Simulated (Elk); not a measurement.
# Cu2O (Cuprite) under changes of volume

One of the cells (12.627 Å³/atom); the others are scaled copies at fixed shape and fractional positions:

```
CELL_PARAMETERS angstrom
4.23141 0.00000 0.00000
0.00000 4.23141 0.00000
0.00000 0.00000 4.23141
ATOMIC_POSITIONS crystal
Cu 0.75000 0.25000 0.75000
Cu 0.75000 0.75000 0.25000
Cu 0.25000 0.75000 0.75000
Cu 0.25000 0.25000 0.25000
O 0.50000 0.50000 0.50000
O 0.00000 0.00000 0.00000
```

| Item | Value |
| --- | --- |
| Program | Elk 11.2.3 (patched build) |
| Functional | RPBE |
| Potentials or basis | APW+lo converged |
| rgkmax | 10 |
| k mesh | 5 × 5 × 5 |
| Occupations | fermi-dirac, width 0.05 eV |
| Spin | no spin polarisation |

```csv
volume (Å³/atom),energy over the lowest point (meV/atom),gap on the mesh (eV)
12.112,?,?
12.369,43.09,0.64
12.627,24.12,0.59
12.885,9.91,0.54
13.142,0.00,0.50
```

Question: What does the run at 12.112 Å³/atom give?

Answer: Energy over the lowest point 67.44 meV/atom; gap on the mesh 0.69 eV.

Worked out: A Birch-Murnaghan fit of order 2 (a polynomial in V^(-2/3)) to the other rows has no minimum within the range. It gives 67.16 meV/atom at 12.112 Å³/atom, against the run's 67.44. A straight line through the other rows of the gap, of slope -2.33 eV per unit of ln V (its deformation potential), extrapolates to 0.69 eV, against the run's 0.69.

Energies are extrapolated to zero smearing.

Caveats: an odd mesh through Γ misses points on the zone boundary, where band edges often lie; some core charge leaks from the spheres.

Time and hardware: 5 timed runs behind this (RPBE equation of state; inputs of 6 atoms) needed 6.8 to 8.3 min of wall time each (median 7.7 min), on 8 threads of Arm Neoverse N1. The hosts were shared with other jobs.
